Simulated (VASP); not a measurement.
# AlP: G0W0 on PBE

AlP, F-43m (no. 216), 2 atoms in the cell. PBE, GW; PAW potentials P_GW, Al_GW (PBE set).

GW scheme: G0W0; Iterations: 1; Orbital cutoff (eV): 300; Response cutoff (eV): 200; Frequency points: 48; Procedure: three steps, all bands.

## Input

INCAR.step1:
```
ALGO = Normal
EDIFF = 1E-8
ENCUT = 300
GGA = PE
ISMEAR = 0
LASPH = True
LCHARG = False
LREAL = False
LWAVE = True
NELM = 150
PREC = Accurate
SIGMA = 0.05
```

INCAR.step2, as INCAR.step1 but for:
```
- ALGO = Normal
- NELM = 150
+ ALGO = Exact
+ ISTART = 1
+ LOPTICS = True
+ NBANDS = 520
+ NELM = 1
```

INCAR.step3:
```
ALGO = EVGW0
ENCUT = 300
ENCUTGW = 200
GGA = PE
ISMEAR = 0
ISTART = 1
LASPH = True
LCHARG = False
LREAL = False
LWAVE = False
NBANDS = 520
NBANDSGW = 8
NELMGW = 1
NOMEGA = 48
PREC = Accurate
PRECFOCK = Fast
SIGMA = 0.05
```

KPOINTS:
```
k-points
0
Gamma
  2 2 2
```

POSCAR:
```
AlP
1.0
    0.0000000000      2.7255000000      2.7255000000
    2.7255000000      0.0000000000      2.7255000000
    2.7255000000      2.7255000000      0.0000000000
P Al
1 1
Direct
    0.7500000000      0.7500000000      0.7500000000
    0.0000000000      0.0000000000      0.0000000000
```

Commands (each step's output is kept before the next begins):
```
cat potpaw_PBE.64/P_GW/POTCAR potpaw_PBE.64/Al_GW/POTCAR > POTCAR
cp INCAR.step1 INCAR
mpirun -np 4 vasp_std > vasp.out
cp INCAR.step2 INCAR
mpirun -np 4 vasp_std > vasp.out
cp INCAR.step3 INCAR
mpirun -np 4 vasp_std > vasp.out
```

## Result

- Quasiparticle gap on the mesh (eV): 2.10
- Gap of the starting point on the mesh (eV): 1.37
- Quasiparticle gap at the zone centre (eV): 4.28
- Starting gap at the zone centre (eV): 3.31
- Correction of the gap between the band edges on the mesh (eV): 0.73
- Shift of the valence top (eV): -0.89
- Shift of the conduction bottom (eV): -0.17
- Z of the valence top at the zone centre: 0.78
- Static dielectric constant, RPA: 23.8

Levels near the gap:

| k point | band | start (eV) | quasiparticle (eV) |
|---|---|---|---|
| 0 0 0 | 1 | -7.32 | -7.99 |
| 0 0 0 | 2 | 4.27 | 3.37 |
| 0 0 0 | 3 | 4.27 | 3.37 |
| 0 0 0 | 4 | 4.27 | 3.37 |
| 0 0 0 | 5 | 7.57 | 7.66 |
| 0 0 0 | 6 | 8.61 | 8.75 |
| 0 0 0 | 7 | 8.61 | 8.75 |
| 0 0 0 | 8 | 8.61 | 8.75 |
| 0.5 0.5 0 | 1 | -4.86 | -5.76 |
| 0.5 0.5 0 | 2 | -1.22 | -2.23 |
| 0.5 0.5 0 | 3 | 2.07 | 1.12 |
| 0.5 0.5 0 | 4 | 2.07 | 1.12 |
| 0.5 0.5 0 | 5 | 5.64 | 5.47 |
| 0.5 0.5 0 | 6 | 6.55 | 6.56 |
| 0.5 0.5 0 | 7 | 15.24 | 15.35 |
| 0.5 0.5 0 | 8 | 15.24 | 15.35 |

Limits: the mesh is coarse: neither the gap nor the screening is converged.

VASP 6.6.1 took 13 s on 4 cores (AMD EPYC 7R43 (Zen 3)), a shared host.
